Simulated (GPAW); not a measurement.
The system is Ta.

```
Ta
1.0
     2.90037    0.00000    0.00000
    -1.45019    2.51180    0.00000
     0.00000    0.00000    5.16627
Ta
2
Direct
  0.33333 0.66667 0.25000
  0.66667 0.33333 0.75000
```

This isn't the form of Ta at room conditions, which is bcc.

| Quantity | Value |
| --- | --- |
| Program | GPAW 26.7.0 |
| Task | relaxation of cell and atoms |
| Functional | PBEsol |
| Potentials or basis | PAW data sets generated in the run's folder for this functional |
| Cutoff | 600 eV |
| Basis | pw |
| k mesh | 8 × 8 × 4 |
| Occupations | fermi-dirac, width 0.05 eV |
| Spin | no spin polarisation |

At the start: pressure -6.9 GPa; volume 18.82 Å³/atom.

Task: Where does the relaxation end?

Result: Over 5 steps the energy falls by 15.4 meV/atom and the volume is 18.14 Å³/atom (-3.6 %); space group P6_3/mmc (No. 194, to 0.05 Å).

Step by step:
```
step  energy change (eV)  largest force (eV/Å)  pressure (GPa)  volume (Å³)
   1              0.0000                0.0000           -6.91        37.64
   2             -0.0215                0.0000           -3.70        36.99
   3             -0.0298                0.0000            0.13        36.28
   4             -0.0300                0.0000            0.04        36.29
   5             -0.0308                0.0000           -0.05        36.28
```

Final structure:
```yaml
crystal:
  lattice:
    - [2.87150, 0.00000, 0.00000]
    - [-1.43575, 2.48679, 0.00000]
    - [0.00000, 0.00000, 5.08100]
  atoms:
    - { symbol: Ta, position: [0.33333, 0.66667, 0.25000] }
    - { symbol: Ta, position: [0.66667, 0.33333, 0.75000] }
```

Caveat: the real-space grid changes only in steps as the cell moves.

Run time: the PBEsol cell relaxation behind this (2 atoms in its input) needed 1.7 min of wall time on one thread of Arm Neoverse V1. The host was shared, so the time is rough.
